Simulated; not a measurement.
Set up this calculation, as the native input.

```yaml
Task: band structure
Functional: PBEsol
Potentials_or_basis: built-in PAW
Cutoff: "420 eV (not typed: the program's choice for these potentials)"
k_mesh: 5 × 5 × 4
Occupations: fermi-dirac, width 0.05 eV
Spin: no spin polarisation
Path: "[[\"X\", \"G\", \"Y\"], [\"L\", \"G\", \"Z\"], [\"N\", \"G\", \"M\"], [\"R\", \"G\"]]"
Points_for_each_segment_of_the_path: 10
```

The system is CuWO4.

```
CELL_PARAMETERS angstrom
4.69640 0.00000 0.00000
0.20748 4.86918 0.00000
0.73154 0.13478 5.78104
ATOMIC_POSITIONS crystal
W 0.98340 0.26700 0.82550
W 0.01660 0.73300 0.17450
Cu 0.50380 0.23620 0.33790
Cu 0.49620 0.76380 0.66210
O 0.21550 0.05120 0.09640
O 0.78450 0.94880 0.90360
O 0.27070 0.09560 0.61410
O 0.72930 0.90440 0.38590
O 0.77570 0.43240 0.12310
O 0.22430 0.56760 0.87690
O 0.75190 0.41710 0.64440
O 0.24810 0.58290 0.35560
```

These files were run (other wordings do the same):

input.yaml

```yaml
crystal:
  lattice:
    - [4.6964, 0.0, 0.0]
    - [0.2074845662, 4.8691813598, 0.0]
    - [0.7315390857, 0.1347758051, 5.7810405412]
  atoms:
    - { symbol: W, position: [0.9834, 0.267, 0.8255] }
    - { symbol: W, position: [0.0166, 0.733, 0.1745] }
    - { symbol: Cu, position: [0.5038, 0.2362, 0.3379] }
    - { symbol: Cu, position: [0.4962, 0.7638, 0.6621] }
    - { symbol: O, position: [0.2155, 0.0512, 0.0964] }
    - { symbol: O, position: [0.7845, 0.9488, 0.9036] }
    - { symbol: O, position: [0.2707, 0.0956, 0.6141] }
    - { symbol: O, position: [0.7293, 0.9044, 0.3859] }
    - { symbol: O, position: [0.7757, 0.4324, 0.1231] }
    - { symbol: O, position: [0.2243, 0.5676, 0.8769] }
    - { symbol: O, position: [0.7519, 0.4171, 0.6444] }
    - { symbol: O, position: [0.2481, 0.5829, 0.3556] }
hamiltonian:
  xc: pbesol
  pseudopotentials: { kind: paw }
kpoints:
  mp_grid: { grid: [5, 5, 4] }
  band_path:
    path:
      - [[0.0, 0.0, -0.5], [0.0, 0.0, 0.0], [0.0, -0.5, 0.0]]
      - [[0.0, -0.5, -0.5], [0.0, 0.0, 0.0], [-0.5, 0.0, 0.0]]
      - [[-0.5, 0.0, -0.5], [0.0, 0.0, 0.0], [-0.5, -0.5, 0.0]]
      - [[-0.5, -0.5, -0.5], [0.0, 0.0, 0.0]]
    npoints: 10
scf:
  occupations: { method: fermi_dirac, width: 0.05 }
  n_extra_bands: 30
output:
  forces: true
  stress: true
  eigenvalues: true
  fatbands: true
```

Potentials or basis: built-in PAW.

Launch:

```sh
$ dft run input.yaml --threads 4 --pin off --max-ram 11264MiB --backend cpu --events-out ev --progress --plain --runs-dir out
```

Results of the run:

The pressure is -0.1 GPa and the largest force is 3.016 eV/Å. The band gap on the k mesh is none (metal or under the smearing width).

Caveat: the pressure holds a Pulay correction of +0.8 GPa for the finite cutoff; spin-orbit coupling is left out, which moves the levels of the heavy elements; the run has no spin polarisation; semilocal functionals often make such compounds metallic where correlation or magnetic order opens a gap, which also shifts bond lengths; the PAW data sets come from PBE, with cores solved anew for the run's functional, which leaves a small shift of forces and pressure; forces of over 1 eV/Å show positions far from the minimum, so gaps and moduli don't describe the material at rest.

Wall time 23 s on 4 threads of Arm Neoverse V2 (shared host), peak memory 0.82 GiB.
